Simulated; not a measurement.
# ZrSnTe (P4/nmm): settings compared, part 2 of 2

The steps go on from the part before.

### 3 Relaxation of cell and atoms, r2SCAN

input.yaml

```yaml
crystal:
  lattice:
    - [4.09707926, 0.0, 0.0]
    - [0.0, 4.09707926, 0.0]
    - [0.0, 0.0, 8.78583658]
  atoms:
    - { symbol: Te, position: [0.0, 0.5, 0.38058654] }
    - { symbol: Te, position: [0.5, 0.0, 0.61941346] }
    - { symbol: Sn, position: [0.5, 0.5, 0.0] }
    - { symbol: Sn, position: [0.0, 0.0, 0.0] }
    - { symbol: Zr, position: [0.0, 0.5, 0.73643463] }
    - { symbol: Zr, position: [0.5, 0.0, 0.26356537] }
hamiltonian:
  xc: r2scan
  pseudopotentials: { kind: paw }
kpoints:
  mp_grid: { grid: [7, 7, 3] }
scf:
  occupations: { method: fermi_dirac, width: 0.05 }
output:
  forces: true
  stress: true
  eigenvalues: true
  write_density: true
  write_potential: true
  elf: true
  volumetric_format: npy
relax:
  f_tol: 0.01
  max_steps: 40
  cell: { stress_tol: 0.05 }
```

Potentials or basis: built-in PAW.

Launch:

```
$ dft run input.yaml --threads 2 --pin off --max-ram 5632MiB --backend cpu --events-out ev --progress --plain --runs-dir out
```

Output:

```text
Warning: RAYON_NUM_THREADS=2 ignored (pool sized by the plan → 2); use --threads N
Engine: dft, aarch64-unknown-linux-gnu
Pseudopotentials: kind: paw
Pseudopotential: Te, paw, valence charge 16, recommended cutoff 500 eV (meta_gga), Te.paw
Pseudopotential: Sn, paw, valence charge 14, recommended cutoff 500 eV (meta_gga), Sn.paw
Pseudopotential: Zr, paw, valence charge 12, recommended cutoff 500 eV (meta_gga), Zr.paw
Functional definition: r2SCAN
  parameter k0 = 0.174
  parameter k1 = 0.065
  parameter a1 = 4.9479
  exchange = r2scan_x(k0 = k0, k1 = k1, a1 = a1)
  correlation = r2scan_c
Crystal: 6 atoms, lattice volume = 147.480 Å³
Basis set: ecut = 500 eV, 3801 PW (Γ), exchange–correlation on 120×120×288 points (64 copies of the dense FFT grid, shifted against one another)
Bands: 51, of which v1, the nominal top of the filled ones, is band 42 counted from 1 (41 counted from 0)
Symmetry: 16 space group operations
Space group: P4/nmm (ITA 129), of the structure as read, at distance tolerance 5.3e-5 Å
k-points: 20 of 147
Non-local potential: Te, projectors of the file, l = 0: 2, l = 1: 2, l = 2: 2, l = 3: 2
Non-local potential: Sn, projectors of the file, l = 0: 2, l = 1: 2, l = 2: 2, l = 3: 2
Non-local potential: Zr, projectors of the file, l = 0: 3, l = 1: 2, l = 2: 2, l = 3: 2
PAW form: soft (Blöchl's): semilocal exchange-correlation on the pseudo side does not see the compensation charge
PAW frozen core: Te, regenerated for the run's functional (the file was generated under x = pbe(κ = 0.804, μ = 0.2195149727645171), c = pbe(β = 0.06672455060314922))
PAW frozen core: Sn, regenerated for the run's functional (the file was generated under x = pbe(κ = 0.804, μ = 0.2195149727645171), c = pbe(β = 0.06672455060314922))
PAW frozen core: Zr, regenerated for the run's functional (the file was generated under x = pbe(κ = 0.804, μ = 0.2195149727645171), c = pbe(β = 0.06672455060314922))
PAW one-centre angular grid: Te, 590 points (default); XC on 160 Gauss nodes
PAW one-centre angular grid: Sn, 590 points (default); XC on 249 of its mesh's 2787 points in the sphere
PAW one-centre angular grid: Zr, 590 points (default); XC on 160 Gauss nodes
Initial density: superposition of atomic densities (neutral atoms: chi_scale 0, normalization atom), corrected by the library's trained network
Initial wavefunctions: pseudopotential atomic-orbital guess
Functional: x = r2scan, c = r2scan; τ floored in thin density (d = 2e-4 eV/Å³)
SCF iter   1: F=—  HF=-34461.576411 eV  |F-HF|=—  |Δ(HF+E_count)|=         —  Δρ=7.67e-3  dr2=1.45e-1  dr2_τ=2.03e-2  ethr=1.77e-3  ⟨swp⟩=8.2  Hψ=4060  notcnv=0
[... 41 lines left out ...]
SCF iter   3: F=-34461.695064 eV  HF=-34461.695064 eV  |F-HF|=0.00e0  |Δ(HF+E_count)|=  7.35e-10  Δρ=3.32e-7  dr2=4.48e-11  dr2_τ=4.16e-11  ethr=1.00e-12  ⟨swp⟩=7.7  Hψ=5999  notcnv=0
SCF 4 converged in 3 iterations: F = -34461.695064 eV  dr2 = 4.48e-11
relax step   4: F+E_penalty+E_count = -34461.69506363 eV  Δ(F+E_penalty+E_count) = +4.186e-5 eV  max|allowed force component| = 1.644e-3 eV/Å  Δτ_max = 0.0000 Å  P = +0.013 GPa  Ω = 147.319 Å³  stress off target by 1.44e-2 GPa  SCF on the basis re-selected at this cell (its energy is not comparable with the rows above)  (3 SCF iters)
basis re-selected at this cell: Δ(F+E_penalty+E_count) = +4.186e-5 eV, ΔP = -0.000 GPa vs the last step (what re-selecting the basis moved, of the pressure what is left beyond the Pulay correction that the steps carried, after the strain that the cell walked since its last selection, with what the two solves' SCF thresholds leave and, on support functions, any second-order correction that the steps lacked; it is no measure of the basis error at this ecutwfc). This SCF's stress stands 1.44e-2 GPa from its target on what of the cell is left free (relax.cell.stress_tol is 5.00e-2 GPa) and its largest allowed force component is 1.64e-3 eV/Å (relax.f_tol is 1.00e-2 eV/Å): within both
SCF converged after 3 iterations
Free energy (F): -34461.695064 eV
Harris-Foulkes:  -34461.695064 eV  (|F-HF|=0.00e0)
Internal energy: -34461.688920 eV  (E = F + TS)
E sigma→0 (E₀):  -34461.691992 eV
Entropy (-TS):   -0.006144 eV (-1.024 meV/atom)
Fermi energy:    13.410014 eV
--- Per-component energies (eV) ---
  E_band       = -782.180652
  E_kinetic    = 1401.658180
  E_local      = -4845.502839  (includes V_loc(G=0)·N_el)
  E_nonlocal   = -525.587672
  E_hartree    = 2837.128017
  E_xc         = -1292.688125
  E_vxc        = -856.007643  (∫ρ·V_xc dr)
  E_paw        = -23639.235123  (= ΣΔE_a)
  E_vpaw       = -1682.072929  (= ΣTr[D̂ρ^β])
  E_aug_tail   = -0.000055  (compensation charges beyond the density's cutoff)
  E_vtau       = 51.076133  (kinetic-family band-sum trace: ∫τ·v_τ [+ j·A + Jᵃ·Aᵃ] dr)
  E_ewald      = -8399.172170
  E_core_change = 1.710867  (= ΣΔE_core)
  E_smearing   = -0.006144  (= −TS)
  E_closure    = 0.000000  (closes the sum)
  Σ components = -34461.695064   (vs F -34461.695064, Δ=0.00e0)
--- Forces (eV/Å), atoms counted from 1 ---
  atom   1  Te     0.00000000     0.00000000    -0.00164443
  atom   2  Te    -0.00000000    -0.00000000     0.00164443
  atom   3  Sn    -0.00000000     0.00000000    -0.00000000
  atom   4  Sn     0.00000000    -0.00000000     0.00000000
  atom   5  Zr    -0.00000000    -0.00000000     0.00109366
  atom   6  Zr     0.00000000     0.00000000    -0.00109366
  max |Σ_I F_I| component: 4.34e-19 eV/Å
--- Stress (GPa, compression-positive) ---
        0.014402      -0.000000       0.000000
       -0.000000       0.014402       0.000000
        0.000000       0.000000       0.010312
  P = ⅓ Tr σ = 0.0130 GPa (0.130 kbar)
--- Band table (eV; the first three rows and the last of 20) ---
  k-point 0: bands = ["-38.2679", "-38.2676", "-24.8118", "-24.8015", "-24.7961", "-24.7905", "-24.7859", "-24.7859", "-24.7838", "-24.7766", "-24.7752", "-24.7752", "-15.6066", "-15.6066", "-15.6060", "-15.6060", "-15.5498", "-15.5338", "-9.3038", "-9.0757", "-8.9164", "-8.8479", "-8.8479", "-8.6494", "-8.6494", "-8.6377", "-8.5772", "-8.4260", "-0.1921", "1.5369", "2.2173", "8.6014", "8.6644", "9.9162", "9.9162", "9.9908", "10.6805", "10.6805", "11.5401", "12.0589", "12.0589", "12.8425", "13.6844", "13.6989", "14.0794", "14.1677", "14.2468", "14.2468", "16.1584", "16.6463", "16.6463"]
  k-point 1: bands = ["-38.2678", "-38.2677", "-24.8118", "-24.8015", "-24.7961", "-24.7905", "-24.7859", "-24.7859", "-24.7838", "-24.7766", "-24.7752", "-24.7752", "-15.6076", "-15.6076", "-15.6050", "-15.6050", "-15.5472", "-15.5364", "-9.3038", "-9.0757", "-8.9163", "-8.8479", "-8.8479", "-8.6494", "-8.6494", "-8.6377", "-8.5772", "-8.4260", "-0.1233", "1.2359", "2.4921", "7.7765", "9.9241", "9.9241", "10.0222", "10.0534", "10.6431", "10.6431", "11.4080", "11.7784", "12.0819", "12.0819", "13.9760", "13.9861", "14.0830", "14.1637", "14.4352", "14.4352", "15.9181", "16.2917", "16.2917"]
  k-point 2: bands = ["-38.2675", "-38.2672", "-24.8119", "-24.8027", "-24.7954", "-24.7903", "-24.7854", "-24.7849", "-24.7833", "-24.7769", "-24.7756", "-24.7754", "-15.6168", "-15.6164", "-15.6049", "-15.6044", "-15.5480", "-15.5336", "-9.2650", "-9.0512", "-8.8970", "-8.8393", "-8.8382", "-8.6606", "-8.6593", "-8.6561", "-8.5915", "-8.4749", "-0.0410", "1.5855", "2.3868", "8.1487", "8.5296", "8.7272", "9.9366", "10.0814", "10.8049", "10.8460", "11.6275", "11.6486", "12.2117", "12.8057", "13.8297", "13.8706", "13.9959", "14.3130", "14.4378", "15.0512", "16.2879", "16.4430", "16.6588"]
  k-point 19: bands = ["-38.2640", "-38.2640", "-24.8086", "-24.8081", "-24.7886", "-24.7880", "-24.7877", "-24.7872", "-24.7784", "-24.7780", "-24.7751", "-24.7748", "-15.6490", "-15.6486", "-15.6464", "-15.6461", "-15.5313", "-15.5308", "-9.0778", "-9.0432", "-8.8735", "-8.8640", "-8.8317", "-8.8098", "-8.6416", "-8.6316", "-8.5797", "-8.5546", "1.4004", "1.5120", "5.3536", "6.0865", "7.4976", "7.7470", "8.1471", "8.5542", "9.7242", "10.1704", "10.1880", "10.4523", "11.1356", "11.2232", "14.9255", "14.9981", "15.1932", "15.3023", "15.4029", "15.7696", "15.9769", "16.3637", "16.9392"]
--- Relaxed structure (3 steps of the walk, 2 accepted, 1 SCFs on fresh bases) ---
  F+E_penalty+E_count = -34461.69506363 eV   max|allowed force component| = 1.644e-3 eV/Å   (the final SCF, on the basis selected at the relaxed cell)
  cell:  # Å, volume = 147.3191 Å³
    - [4.09432742304458, -2.986993169868201e-34, -1.680183658050863e-34]
    - [-1.4934965849341004e-34, 4.09432742304458, 1.4934965849341004e-34]
    - [-3.202675880871071e-34, 3.202675880871071e-34, 8.788076821882964]
  atoms:
    - { symbol: Te, position: [-2.1667467905929433e-35, 0.49999999999999994, 0.38019834059817126] }
    - { symbol: Te, position: [0.49999999999999994, 1.0691058840368783e-50, 0.6198016594018286] }
    - { symbol: Sn, position: [0.49999999999999994, 0.49999999999999994, -1.7536678965974902e-34] }
    - { symbol: Sn, position: [1.358807309354897e-35, 2.0321286787919062e-104, -3.217223493417518e-86] }
    - { symbol: Zr, position: [2.570716531211965e-36, 0.49999999999999994, 0.7365512474484294] }
    - { symbol: Zr, position: [0.49999999999999994, 5.345529420184391e-51, 0.2634487525515707] }
```

Run time: 61 s. Hardware: 2 threads of Arm Neoverse V1, shared host; peak memory 0.8 GiB.

What came out:

- Free energy: -34461.6951 eV
- Relaxed volume: 24.55 Å³/atom
- Relaxed cell: a = 4.094 Å, b = 4.094 Å, c = 8.788 Å, α = 90.00°, β = 90.00°, γ = 90.00°
- Space group after relaxing (to 0.05 Å): P4/nmm (No. 129)
- Energy gained by relaxing: 0.0 meV/atom
- Ionic steps: 3
- Pressure after relaxing: 0.0 GPa
- Band gap on the k mesh: 0.17 eV, indirect (least direct gap 0.48 eV)

The path:
```tsv
step	energy change (eV)	largest force (eV/Å)	volume (Å³)
1	0.0000	0.0317	147.48
2	-0.0002	0.0016	147.32
3	-0.0002	0.0016	147.32
```

Final structure:
```cif
data_structure
_symmetry_space_group_name_H-M 'P 1'
_symmetry_Int_Tables_number 1
_cell_length_a 4.0943
_cell_length_b 4.0943
_cell_length_c 8.7881
_cell_angle_alpha 90.000
_cell_angle_beta 90.000
_cell_angle_gamma 90.000
_cell_volume 147.32
loop_
_atom_site_label
_atom_site_type_symbol
_atom_site_fract_x
_atom_site_fract_y
_atom_site_fract_z
_atom_site_occupancy
Te1 Te 0.00000 0.50000 0.38020 1
Te2 Te 0.50000 0.00000 0.61980 1
Sn1 Sn 0.50000 0.50000 0.00000 1
Sn2 Sn 0.00000 0.00000 0.00000 1
Zr1 Zr 0.00000 0.50000 0.73655 1
Zr2 Zr 0.50000 0.00000 0.26345 1
```

Levels at points of the mesh, in eV from the valence-band top:
```
           k point  band 40  band 41  band 42  band 43  band 44  band 45
(0.00, 0.00, 0.00)    -1.26    -1.26    -0.48     0.36     0.38     0.76
```

Caveat: odd divisions of the mesh miss points on the zone boundary, where band edges often lie, so the gap on the mesh can be too wide; the plane-wave basis is chosen anew once the cell has moved, so the energies of steps on either side of that aren't comparable; spin-orbit coupling is left out, which moves the levels of the heavy elements; the PAW data sets come from PBE, with cores solved anew for the run's functional, which leaves a small shift of forces and pressure.
